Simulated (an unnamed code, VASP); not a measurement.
## SnS in VASP and in the unnamed code

```
Sn S
1.0
     0.00000    3.26514    3.26514
     3.26514    0.00000    3.26514
     3.26514    3.26514    0.00000
Sn S
1 1
Direct
  0.00000 0.00000 0.00000
  0.75000 0.75000 0.75000
```

Measurements of this composition are mostly on another form, of space group No. 62.

Alike in both runs: task single point; functional r2SCAN; k mesh 10 × 10 × 10; occupations gaussian, width 0.03 eV; no spin polarisation.

```csv
,VASP,unnamed code
version,VASP 6.6.1,unnamed code
potentials or method,"VASP PAW PBE potentials, release 64 (Sn_d, S)","scalar-relativistic, plane waves, PAW"
plane-wave cutoff (eV),520,500
valence electrons in the cell,20,20
```

```csv
,VASP,unnamed code,unnamed code less VASP
gap on the k mesh at the Fermi level (eV),0.28,0.28,-0.001
least direct gap on the mesh (eV),0.82,0.82,-0.001
pressure (GPa),-0.9,-0.9,+0.02
```

The functional is the same, so the differences come from potentials, cutoffs and numerics.

Caveats: the PAW data sets were made with another functional, which shifts forces and pressure a little (VASP); spin-orbit coupling is left out, which moves the levels of the heavy elements. A k mesh can miss the band edges.
